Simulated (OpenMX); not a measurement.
Crystal: AlAs.

```
As Al
1.0
     0.00000    2.83040    2.83040
     2.83040    0.00000    2.83040
     2.83040    2.83040    0.00000
As Al
1 1
Direct
  0.75000 0.75000 0.75000
  0.00000 0.00000 0.00000
```

Base run:

| Quantity | Value |
| --- | --- |
| Program | OpenMX 3.8.5 |
| Functional | PBE |
| Potentials or basis | OpenMX 2013 PBE set, As7.0-s3p2d2, Al7.0-s2p2d1, grid cutoff 500 Ry |
| k mesh | 9 × 9 × 9 |
| Occupations | fermi-dirac, width 0.05 eV |
| Spin | no spin polarisation |

Its results: band gap on the k mesh 1.59 eV, indirect (least direct gap 2.27 eV); pressure 3.1 GPa.

Q: The run is repeated on the same cell with these changes: potentials or basis from OpenMX 2013 PBE set, As7.0-s3p2d2, Al7.0-s2p2d1, grid cutoff 500 Ry to OpenMX 2013 PBE set, As7.0-s3p2d1, Al7.0-s2p1d1, grid cutoff 500 Ry. What comes out?

A: Band gap on the k mesh 2.08 eV, indirect (least direct gap 2.23 eV); pressure 4.3 GPa.

Caveats: the basis of atomic orbitals isn't converged, which shifts pressures, moduli and gaps.

A k mesh can miss the band edges.

Run times: of two timed runs behind this (PBE band structure; inputs of 2 atoms), the shorter took 51 s of wall time and the longer 84 s, on one thread of Arm Neoverse V1 or Intel Xeon 6975P-C (Granite Rapids). Launch command: `openmx AlAs.dat -nt 1 > AlAs.std`. The hosts were shared with other jobs.
